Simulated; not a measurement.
## Cu: other elements on the same sites

All numbers below come from an electronic-structure code, DFT PBEsol, scalar-relativistic, plane waves, PAW. Run with 420 eV cutoff, 18×18×6 k-mesh, Gaussian smearing of 0.10 eV, no spin polarisation.

Starting point, cell and atoms relaxed:

```
CELL_PARAMETERS angstrom
2.51980 0.00000 0.00000
-1.25990 2.18221 0.00000
0.00000 0.00000 8.23525
ATOMIC_POSITIONS crystal
Cu 0.00000 0.00000 0.00000
Cu 0.33333 0.66667 0.25000
Cu 0.00000 0.00000 0.50000
Cu 0.66667 0.33333 0.75000
```

Each substitution replaces an element on all its sites; cell and atoms are then relaxed within the symmetry of the start. The crystals needn't be the stable forms of their compositions. Lengths are those of the primitive cell. Mesh and smearing follow each crystal's size and gap, and collinear spin was kept, from parallel moments, in Ni alone; the others ran without spin polarisation.

Energies of formation count from the elements' standard states in the same functional (gases as molecules, bromine and mercury as crystals, carbon as graphite, phosphorus as black phosphorus), at zero temperature and without zero-point motion.

Spin-orbit coupling is left out, which matters for the bands and energies of heavy elements.

| formula | V (Å³/atom) | a (Å) | b (Å) | c (Å) | gap (eV) | space group | ΔH_f (eV/atom) | moment (μB/cell) |
| --- | --- | --- | --- | --- | --- | --- | --- | --- |
| Cu | 11.32 | 2.520 | 2.520 | 8.235 | metal | P6_3/mmc (194) | 0.005 | 0.00 |

(1) What does Cu→Sn do to the volume, the gap and the stability?

(2) What does Cu→Mn do to the volume, the gap and the stability?

(3) After Cu→Ni, what comes out?

(4) Predict the relaxed crystal after Cu→Tl.

Answers

(1) Sn: the volume per atom rises by 15.04 Å³ to 26.37 Å³ (+132.9 %), it is a metal, the formation energy is 0.031 eV/atom against 0.005 before, space group P6_3/mmc (194).

(2) Mn: the volume per atom decreases by 1.00 Å³ to 10.32 Å³ (-8.9 %), it is a metal, the formation energy is 0.055 eV/atom against 0.005 before, space group P6_3/mmc (194).

(3) Ni: the volume per atom decreases by 0.93 Å³ to 10.39 Å³ (-8.2 %), it is a metal, the formation energy is 0.012 eV/atom against 0.005 before, space group P6_3/mmc (194), moment 2.48 μB a cell.

(4) Tl: the volume per atom rises by 17.02 Å³ to 28.34 Å³ (+150.3 %), it is a metal, the formation energy is 0.017 eV/atom against 0.005 before, space group P6_3/mmc (194).

Time and hardware: 10 of the runs behind this needed 1.1 s to 2.5 min of wall time each (median 35 s), on 1 to 8 threads of AMD EPYC 9R45 (Zen 5) or Intel Xeon Platinum 8259CL (Skylake/Cascade Lake), where recorded. Launch command of the longest: `dft run input.yaml --threads 1 --pin off --max-ram 2560MiB --backend cpu --events-out ev --progress --plain --runs-dir out`. Some hosts were shared, so the times are rough. The program was a development build.
